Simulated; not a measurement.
## Al$_{2}$Zn: strain energy, fitted

Al$_{2}$Zn, P-3m1, a = 2.821 Å, c = 7.022 Å. The structure is a Materials Project entry; whether it is the stable form wasn't checked. The program: PBE, PAW, 420 eV, Γ-centred 18×18×6 mesh on 3 atoms, Gaussian smearing 0.10 eV; no spin polarisation. Series: uniaxial strain along c, with a, b and atoms relaxed; x is the strain in per cent. y is the free energy over the unstrained cell, V0 = 16.133 Å³/atom.

```
x (%) y (meV/atom)
 -3.0             ?
 -2.0          1.21
 -1.0          0.43
  0.0          0.00
  1.0          0.62
  2.0          1.97
  3.0          4.05
```

**Question.** Fit y = c2 x² + c3 x³ to the other rows, turn c2 into a modulus, and predict the missing energy.

**Answer.** Least squares on the rows shown. y = 0.3786 x² + 0.02750 x³. In eV per unit strain² c2 is 3.786; this is Young's modulus along the axis (E = ½ Y V0 ε²): 2 × 3.786 × 160.2 / (16.133) = 75 GPa. With a term in x⁴ added, the coefficient of x² becomes 0.4866, 29 % more, which shows how far this figure hangs on the form. At x = -3.0 the fit asked for gives 2.66 meV/atom. The run gave 2.30 meV/atom, so the fit is 0.36 meV/atom too high, 8.9 % of the span of the series, against an rms of 0.16 meV/atom on the fitted rows. The row lies outside the fitted range. With a term in x⁴ added, a fit to the same known rows predicts 1.35 meV/atom, which misses by about as much or more on the other side: the known rows don't fix the higher terms.

Wall-clock times with 3 atoms in the input, where recorded: PBE single point, 5.5 s; PBE cell relaxation (6 runs), 23 to 45 s each. They ran on one thread (processor not recorded). The times give a sense of scale, and aren't a controlled comparison. The program was a development build.
